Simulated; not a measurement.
A run of the program:

The input input.yaml:

```yaml
crystal:
  lattice:
    - [0.0, 2.23455, 2.23455]
    - [2.23455, 0.0, 2.23455]
    - [2.23455, 2.23455, 0.0]
  atoms:
    - { symbol: Nb, position: [0.009209, 0.024927, -0.04839] }
    - { symbol: C, position: [0.504348, 0.54594, 0.446724] }
hamiltonian:
  xc: lda
  pseudopotentials: { kind: paw, source: jth, xc_functional: pbe }
  dispersion: d3bj
kpoints:
  mp_grid: { grid: [8, 8, 8] }
scf:
  occupations: { method: fermi_dirac, width: 0.15 }
output:
  forces: true
  stress: true
relax:
  f_tol: 0.01
  max_steps: 40
```

Potentials or basis: JTH PAW.

Launch:

```bash
$ dft run input.yaml --threads 1 --pin off --max-ram 2560MiB --backend cpu --events-out ev --progress --plain --runs-dir out
```

Hardware: 1 thread of Arm Neoverse V1, on a shared host.

Problem. How long does it take, and how much memory?

Solution. It took 65 s on 1 thread of Arm Neoverse V1, with other jobs on the host, peak memory 0.56 GiB. Counts: scf iterations 24, plane waves 2085, k points 150, bands 13, ion steps 4.
